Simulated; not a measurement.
Input and command of a calculation (plane waves; scalar-relativistic PAW potentials unless the input names others):

```yaml
crystal:
  lattice:
    - [3.121914814, 0.0, 0.0]
    - [0.0, 3.121914814, 0.0]
    - [0.0, 0.0, 13.2211575483]
  atoms:
    - { symbol: Al, position: [0.0, 0.0, 0.0050021528] }
    - { symbol: Al, position: [0.5, 0.5, 0.1682845443] }
    - { symbol: "N", position: [1.0, 0.5, 0.25] }
    - { symbol: "N", position: [0.5, 1.0, 0.086571038] }
    - { symbol: Al, position: [0.0, 0.0, 0.3317154557] }
    - { symbol: Al, position: [0.5, 0.5, 0.4949978472] }
    - { symbol: "N", position: [1.0, 0.5, 0.5756288581] }
    - { symbol: "N", position: [0.5, 1.0, 0.413428962] }
    - { symbol: Ga, position: [0.0, 0.0, 0.6632056184] }
    - { symbol: Ga, position: [0.5, 0.5, 0.8367943816] }
    - { symbol: "N", position: [1.0, 0.5, 0.9243711419] }
    - { symbol: "N", position: [0.5, 1.0, 0.75] }
basis:
  ecutwfc: 500
kpoints:
  mp_grid: { grid: [10, 10, 2] }
hamiltonian:
  xc: r2scan
scf:
  occupations: { method: gaussian, width: 0.02 }
  max_iter: 50
output:
  forces: true
  eigenvalues: true
  stress: true
total_charge: -4
```

```bash
dft run input.yaml --threads 2 --pin off --max-ram 5120MiB --backend cpu --events-out ev --progress --plain --runs-dir out
```

Abridged log:
```
Pseudopotentials: kind: paw
Pseudopotential: Al, paw, valence charge 3, recommended cutoff 500 eV (meta_gga)
Pseudopotential: N, paw, valence charge 5, recommended cutoff 500 eV (meta_gga)
Pseudopotential: Ga, paw, valence charge 13, recommended cutoff 500 eV (meta_gga)
Functional definition: r2SCAN
Crystal: 12 atoms, lattice volume = 128.858 Å³
Basis set: ecut = 500 eV, 3269 PW (Γ), exchange–correlation on 96×96×400 points (64 copies of the dense FFT grid, shifted against one another)
Bands: 48, of which v1, the nominal top of the filled ones, is band 36 counted from 1 (35 counted from 0)
Symmetry: 8 space group operations
Space group: P-4m2 (ITA 115), of the structure as read, at distance tolerance 5.1e-5 Å
k-points: 42 of 200
Initial density: superposition of atomic densities (neutral atoms scaled as one to the charged cell's electrons: chi_scale 0, normalization atom), corrected by the library's trained network
Initial wavefunctions: pseudopotential atomic-orbital guess
Functional: x = r2scan, c = r2scan; τ floored in thin density (d = 2e-4 eV/Å³)
SCF iter   1: F=—  HF=-12154.826840 eV  |F-HF|=—  |Δ(HF+E_count)|=         —  Δρ=1.19e0  dr2=7.54e3  dr2_τ=1.17e1  ethr=1.77e-3  ⟨swp⟩=13.9  Hψ=15915  notcnv=0  defer=1
SCF iter   2: F=—  HF=-12171.688490 eV  |F-HF|=—  |Δ(HF+E_count)|=    1.69e1  Δρ=4.72e-1  dr2=2.05e2  dr2_τ=2.42e1  ethr=1.77e-3  ⟨swp⟩=11.1  Hψ=13344  notcnv=0  defer=247
SCF iter   3: F=—  HF=-12023.081655 eV  |F-HF|=—  |Δ(HF+E_count)|=    1.49e2  Δρ=2.58e-1  dr2=1.11e2  dr2_τ=1.00e0  ethr=1.77e-3  ⟨swp⟩=8.0  Hψ=6836  notcnv=0  defer=260
SCF iter   4: F=—  HF=-12021.006990 eV  |F-HF|=—  |Δ(HF+E_count)|=    2.07e0  Δρ=5.89e-2  dr2=6.77e1  dr2_τ=2.49e-1  ethr=1.77e-3  ⟨swp⟩=8.0  Hψ=7414  notcnv=0  defer=268
SCF iter   5: F=—  HF=-12015.240551 eV  |F-HF|=—  |Δ(HF+E_count)|=    5.77e0  Δρ=4.49e-2  dr2=1.59e1  dr2_τ=3.22e-1  ethr=1.77e-3  ⟨swp⟩=9.6  Hψ=6637  notcnv=0  defer=178
automatic band count: iteration 5 solves 46 bands in place of 48: the levels show a gap, and the empty bands left out lie too high to hold charge; the band table lists the bands solved (type scf.n_extra_bands for more)
SCF iter   6: F=—  HF=-12015.250335 eV  |F-HF|=—  |Δ(HF+E_count)|=   9.78e-3  Δρ=5.53e-2  dr2=9.86e0  dr2_τ=2.62e-2  ethr=1.77e-3  ⟨swp⟩=6.0  Hψ=4629  notcnv=0  defer=134
automatic band count: iteration 6 solves 45 bands in place of 46: the levels show a gap, and the empty bands left out lie too high to hold charge; the band table lists the bands solved (type scf.n_extra_bands for more)
SCF iter   7: F=—  HF=-12015.572757 eV  |F-HF|=—  |Δ(HF+E_count)|=   3.22e-1  Δρ=3.20e-2  dr2=2.25e0  dr2_τ=3.67e-3  ethr=1.77e-3  ⟨swp⟩=5.6  Hψ=4030  notcnv=0  defer=106
automatic band count: iteration 7 solves 44 bands in place of 45: the levels show a gap, and the empty bands left out lie too high to hold charge; the band table lists the bands solved (type scf.n_extra_bands for more)
SCF iter   8: F=—  HF=-12015.207945 eV  |F-HF|=—  |Δ(HF+E_count)|=   3.65e-1  Δρ=4.95e-3  dr2=8.82e-2  dr2_τ=3.20e-3  ethr=1.77e-3  ⟨swp⟩=7.0  Hψ=7836  notcnv=0  defer=91
automatic band count: iteration 8 solves 48 bands in place of 44: the levels no longer show a gap clear of their residuals, so the SCF keeps every band
SCF iter   9: F=—  HF=-12015.194633 eV  |F-HF|=—  |Δ(HF+E_count)|=   1.33e-2  Δρ=2.32e-3  dr2=8.29e-3  dr2_τ=3.96e-4  ethr=1.23e-4  ⟨swp⟩=2.4  Hψ=3897  notcnv=0  defer=256
SCF iter  10: F=—  HF=-12015.196199 eV  |F-HF|=—  |Δ(HF+E_count)|=   1.57e-3  Δρ=1.30e-3  dr2=4.91e-3  dr2_τ=2.41e-4  ethr=1.15e-5  ⟨swp⟩=2.0  Hψ=3510  notcnv=0  defer=256
SCF iter  11: F=—  HF=-12015.196003 eV  |F-HF|=—  |Δ(HF+E_count)|=   1.96e-4  Δρ=2.80e-4  dr2=2.12e-4  dr2_τ=9.75e-6  ethr=6.82e-6  ⟨swp⟩=2.0  Hψ=3249  notcnv=0  defer=256
SCF iter  12: F=—  HF=-12015.196032 eV  |F-HF|=—  |Δ(HF+E_count)|=   2.89e-5  Δρ=7.94e-5  dr2=5.10e-5  dr2_τ=2.17e-7  ethr=2.94e-7  ⟨swp⟩=2.4  Hψ=2869  notcnv=0  defer=256
SCF iter  13: F=—  HF=-12015.196029 eV  |F-HF|=—  |Δ(HF+E_count)|=   2.14e-6  Δρ=3.86e-5  dr2=2.31e-6  dr2_τ=2.44e-7  ethr=7.09e-8  ⟨swp⟩=1.5  Hψ=1800  notcnv=0  defer=256
SCF iter  14: F=—  HF=-12015.196030 eV  |F-HF|=—  |Δ(HF+E_count)|=   1.47e-7  Δρ=2.20e-5  dr2=1.34e-6  dr2_τ=9.57e-8  ethr=3.21e-9  ⟨swp⟩=2.0  Hψ=3223  notcnv=0  defer=256
SCF iter  15: F=-12015.196030 eV  HF=-12015.196030 eV  |F-HF|=3.00e-9  |Δ(HF+E_count)|=   1.00e-7  Δρ=4.07e-6  dr2=2.79e-8  dr2_τ=3.42e-9  ethr=1.39e-10  ⟨swp⟩=12.3  Hψ=10860  notcnv=0
SCF 1 converged in 15 iterations: F = -12015.196030 eV  dr2 = 2.79e-8
SCF converged after 15 iterations
Free energy (F): -12015.196030 eV
Harris-Foulkes:  -12015.196030 eV  (|F-HF|=3.00e-9)
Internal energy: -12015.194959 eV  (E = F + TS)
E sigma→0 (E₀):  -12015.195494 eV
Entropy (-TS):   -0.001071 eV (-0.089 meV/atom)
Fermi energy:    13.296678 eV
--- Forces (eV/Å), atoms counted from 1 ---
  atom   1  Al     0.00000000     0.00000000     0.27712415
  atom   2  Al     0.00000000     0.00000000    -0.00108007
  atom   3  N      0.00000000     0.00000000     0.00000000
  atom   4  N      0.00000000     0.00000000    -0.07064467
  atom   5  Al     0.00000000     0.00000000     0.00108007
  atom   6  Al     0.00000000     0.00000000    -0.27712415
  atom   7  N      0.00000000     0.00000000    -0.69040579
  atom   8  N      0.00000000     0.00000000     0.07064467
  atom   9  Ga     0.00000000     0.00000000    -0.25387629
  atom  10  Ga     0.00000000     0.00000000     0.25387629
  atom  11  N      0.00000000     0.00000000     0.69040579
  atom  12  N      0.00000000     0.00000000     0.00000000
--- Stress (GPa, compression-positive) ---
      -10.759639       0.000000       0.000000
        0.000000     -10.759639       0.000000
        0.000000       0.000000      -9.272231
  P = ⅓ Tr σ = -10.2638 GPa (-102.638 kbar)
```

Task: What should be changed?

Result: The fault is a net charge on a solid that should be neutral, 4 electrons a cell too many, offset by a uniform background, so that energy and pressure hang on that convention (total_charge: not typed → -4, the first being the value of the sound run). Setting it back cures it. The run converged all the same, with a total energy on another zero, pressure -10.26 GPa (with the neutralising background of the charged cell), largest force 0.690 eV/Å, no gap on the mesh, so convergence alone doesn't show that an input is right. A reference run on usual settings, whose relaxation ended at this geometry, converged, and the end of its own relaxation has pressure 0.00 GPa, largest force 0.001 eV/Å, gap on the mesh 3.53 eV.

Time: 30 s on 2 threads of Intel(R) Xeon(R) Gold 6455B (Sapphire Rapids) (shared host), peak memory 0.74 GiB.